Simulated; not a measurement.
## Trial structures of InGaAs2

InGaAs2 was placed in 8 structures, taken from a database of computed structures, borrowed from other compounds or built from prototypes, and relaxed with PBEsol and then r2SCAN+rVV10 in a plane-wave code, symmetry kept. Energies are static, from a final single point; gaps are the least over its mesh and special points. Computed values for non-magnetic cells; some structures come from databases, others from prototypes and may be hypothetical.

| start | ends in | volume (Å³/atom) | energy, r2SCAN+rVV10 (meV/atom) | gap, r2SCAN+rVV10 (eV) | shaken (PBEsol) |
| --- | --- | --- | --- | --- | --- |
| LiGaO2 type (No. 166) | R-3m | 20.64 | 294 | metal | undecided on its mesh |
| GaCuS2 type (No. 122) | I-42d | 25.15 | 0 | 0.51 | returns (8 atoms) |
| LiScO2 type (No. 141) | I4_1/amd | 20.76 | 311 | metal | returns (8 atoms) |
| MgZrN2 type (No. 141) | I4_1/amd | 20.76 | 311 | metal | returns (8 atoms) |
| AlCuO2 type (No. 166) | R-3m | 28.51 | 587 | metal | falls 505 meV |
| InAgSe2 type (No. 160) | R3m | 25.30 | 26 | 0.16 | returns (8 atoms) |
| CaCeN2 type (No. 123) | P4/mmm | 20.83 | 328 | metal | undecided on its mesh |
| database cell P-4m2 (4 atoms) | P-4m2 | 25.22 | 16 | 0.36 | returns (8 atoms) |

Energies count from the lowest cell; the last column tells what a randomly displaced small cell does when relaxed without symmetry, which tests only the distortions that fit it.

Of the symmetric cells the lowest is the one started from GaCuS2 type (No. 122), which ends in I-42d (No. 122), 16 meV an atom below the next (database cell P-4m2 (4 atoms)). Other structures, not tried here, could lie lower.

The start from LiScO2 type (No. 141) relaxes into the same structure as MgZrN2 type (No. 141). The falls are PBEsol's, in meV an atom on the shaken cell's own mesh; a cell that falls isn't a minimum, and its place in the table may change once it distorts.

The cells in order of energy (the first three):
- GaCuS2 type (No. 122): I-42d, 25.15 Å³ an atom. In has 4 As at 2.63 Å; Ga has 4 As at 2.45 Å; As has 2 Ga at 2.45 Å and 2 In at 2.63 Å.
- database cell P-4m2 (4 atoms): P-4m2, 25.22 Å³ an atom. In has 4 As at 2.61 Å; Ga has 4 As at 2.47 Å; As has 2 Ga at 2.47 Å and 2 In at 2.61 Å.
- InAgSe2 type (No. 160): R3m, 25.30 Å³ an atom. In is surrounded by 4 As at 2.58–2.63 Å; Ga is surrounded by 4 As at 2.44–2.51 Å; As is surrounded by 1 Ga at 2.44 Å and 3 In at 2.58 Å; As is surrounded by 3 Ga at 2.51 Å and 1 In at 2.63 Å.

The lowest symmetric cell:
```
In Ga As
1.0
    -2.93790    2.93790    5.82749
     2.93790   -2.93790    5.82749
     2.93790    2.93790   -5.82749
In Ga As
2 2 4
Cartesian
  0.0000 0.0000 5.8275
  2.9379 0.0000 2.9137
  0.0000 2.9379 2.9137
  0.0000 0.0000 0.0000
  1.6202 1.4690 7.2844
  4.4069 1.3177 -1.4569
  1.3177 1.4690 1.4569
  -1.4690 1.6202 4.3706
```

Spin-orbit coupling is left out, which matters wherever the heavy atoms make up the band edges.

Wall-clock times with 4 to 8 atoms in the input: r2SCAN+rVV10 single point (8 runs), 22 to 66 s each; PBEsol relaxation (16 runs), 33 s to 16 min each; r2SCAN+rVV10 relaxation (8 runs), 48 s to 3.8 min each. They ran on 2 to 4 threads of various AMD EPYC, Arm Neoverse and Intel Xeon processors. Launch command of the longest: `dft run input.yaml --threads 2 --pin off --max-ram 2211MiB --backend cpu --events-out ev --progress --plain --runs-dir out`. The times give a sense of scale, and aren't a controlled comparison. The hosts were shared with other jobs. The program was a development build.
